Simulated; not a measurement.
**MnSe (Fm-3m): majority and minority states**

Geometry: a structure as deposited in COD (the entry's cell lengths or inner coordinates differ somewhat from later room-temperature determinations); nothing is relaxed.

Functional, mesh and filling: PBE, 11×11×11 k mesh, Fermi–Dirac smearing of 0.03 eV. LAPW is all-electron LAPW. Site moments are integrated in spheres about the atoms. DFT+U (Dudarev's form): U = 3.0 eV on Mn d.

The input and its command:

```yaml
crystal:
  lattice:
    - [0.0, 2.72, 2.72]
    - [2.72, 0.0, 2.72]
    - [2.72, 2.72, 0.0]
  atoms:
    - { symbol: Mn, position: [0.0, 0.0, 0.0], spin: 4.0 }
    - { symbol: Se, position: [0.5, 0.5, 0.5] }
magnetization:
  spin_polarized: true
kpoints:
  mp_grid: { grid: [11, 11, 11] }
scf:
  occupations: { method: fermi_dirac, width: 0.03 }
hamiltonian:
  xc: pbe
  pseudopotentials: { kind: all_electron, lapw: { basis_error: 0.0005 } }
  hubbard: { sites: [{ species: Mn, l: d, u_eff: 3 }] }
output:
  forces: true
  stress: true
  eigenvalues: true
  hubbard: { sites: [{ species: Mn, l: d }] }
  populations: true
  dos: { projected: true, de: 0.1, e_range: [-10, 8] }
```

Command: `dft run input.yaml --threads 1 --pin off --max-ram 3072MiB --backend cpu --events-out ev --progress --plain --runs-dir out`

Question: Give the density of states by spin, smoothed by a Gaussian of 0.15 eV.

Answer: 
```
E − E_F (eV)  majority (states/eV/cell)  minority (states/eV/cell)
       -7.00                       0.28                       0.00
       -6.75                       0.68                       0.00
       -6.50                       1.13                       0.00
       -6.25                       1.67                       0.01
       -6.00                       3.80                       0.10
       -5.75                       3.13                       0.27
       -5.50                       1.76                       0.50
       -5.25                       3.45                       1.03
       -5.00                       3.31                       0.97
       -4.75                       0.71                       0.42
       -4.50                       0.71                       0.31
       -4.25                       1.39                       0.45
       -4.00                       0.94                       0.54
       -3.75                       0.63                       0.60
       -3.50                       0.61                       0.72
       -3.25                       0.58                       1.01
       -3.00                       0.64                       1.53
       -2.75                       0.66                       1.56
       -2.50                       0.66                       0.91
       -2.25                       0.66                       0.50
       -2.00                       0.67                       0.30
       -1.75                       0.68                       0.17
       -1.50                       0.68                       0.08
       -1.25                       0.62                       0.02
       -1.00                       0.56                       0.00
       -0.75                       0.56                       0.00
       -0.50                       0.49                       0.00
       -0.25                       0.23                       0.00
        0.00                       0.03                       0.00
        0.25                       0.02                       0.01
        0.50                       0.04                       0.09
        0.75                       0.06                       0.23
        1.00                       0.07                       0.44
        1.25                       0.09                       1.03
        1.50                       0.12                       2.11
        1.75                       0.14                       2.85
        2.00                       0.17                       3.49
        2.25                       0.21                       4.11
        2.50                       0.26                       3.06
        2.75                       0.36                       1.39
        3.00                       0.56                       0.89
        3.25                       0.76                       0.59
        3.50                       0.66                       0.33
        3.75                       0.35                       0.29
        4.00                       0.15                       0.42
        4.25                       0.17                       0.62
        4.50                       0.34                       0.73
```
Site moments (μB): Mn1 4.68, Se2 0.12. Cell moment 5.00 μB.

Löwdin populations of d and f shells (filled inner shells left out):

```
 shell    up  down
Mn1 3d  4.98  0.31
```

None of this fixes the real material's magnetic order: only patterns that fit the cell were computed, at zero temperature, with a functional that can overstate moments.

Run time: the run behind this (2 atoms in its input) needed 43 s on one thread of Arm Neoverse V1, with a peak memory of 0.53 GiB. The host was shared with other jobs. The program was a development build.
